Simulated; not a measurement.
Here is a calculation.

Contents of input.yaml:

```yaml
crystal:
  lattice:
    - [5.26, 0.0, 0.0]
    - [0.0, 5.068, 0.0]
    - [0.0, 0.0, 5.077]
  atoms:
    - { symbol: Zr, position: [0.53, 0.733, 0.25] }
    - { symbol: Zr, position: [0.47, 0.267, 0.75] }
    - { symbol: Zr, position: [0.03, 0.267, 0.25] }
    - { symbol: Zr, position: [0.97, 0.733, 0.75] }
    - { symbol: O, position: [0.729, 0.463, 0.5] }
    - { symbol: O, position: [0.271, 0.537, 0.0] }
    - { symbol: O, position: [0.229, 0.537, 0.5] }
    - { symbol: O, position: [0.771, 0.463, 0.0] }
    - { symbol: O, position: [0.861, 0.932, 0.394] }
    - { symbol: O, position: [0.139, 0.068, 0.894] }
    - { symbol: O, position: [0.361, 0.068, 0.394] }
    - { symbol: O, position: [0.639, 0.932, 0.894] }
hamiltonian:
  xc: pbe
  pseudopotentials: { kind: paw }
kpoints:
  mp_grid: { grid: [5, 5, 5] }
  band_path:
    path:
      - [[0.0, 0.0, 0.0], [0.0, 0.5, 0.0], [0.0, 0.5, 0.5], [0.0, 0.0, 0.5], [0.0, 0.0, 0.0], [0.5, 0.0, 0.0], [0.5, 0.5, 0.0], [0.5, 0.5, 0.5], [0.5, 0.0, 0.5], [0.5, 0.0, 0.0]]
      - [[0.0, 0.0, 0.5], [0.5, 0.0, 0.5]]
      - [[0.5, 0.5, 0.0], [0.0, 0.5, 0.0]]
      - [[0.0, 0.5, 0.5], [0.5, 0.5, 0.5]]
    npoints: 10
scf:
  occupations: { method: fermi_dirac, width: 0.05 }
  n_extra_bands: 30
output:
  forces: true
  stress: true
  eigenvalues: true
  fatbands: false
  write_density: true
  write_potential: true
  elf: true
  volumetric_format: npy
```

Potentials or basis: built-in PAW.

Launch:

```sh
$ dft run input.yaml --threads 4 --pin off --max-ram 11264MiB --backend cpu --events-out ev --progress --plain --runs-dir out
```

Task: Predict the largest force.

Result: 0.236 eV/Å.

Task: Predict the pressure.

Result: 6.2 GPa.

Stress tensor (GPa, compression positive):
```
6.70 0.00 0.00
0.00 5.38 0.00
0.00 0.00 6.46
```

Caveat: the pressure holds a Pulay correction of +0.7 GPa for the finite cutoff.

Run time: a run of the PBE band structure behind this (12 atoms in its input) took 32 s of wall time on 4 threads of Arm Neoverse V2, with a peak memory of 1 GiB. The host was shared, and the program was a development build.
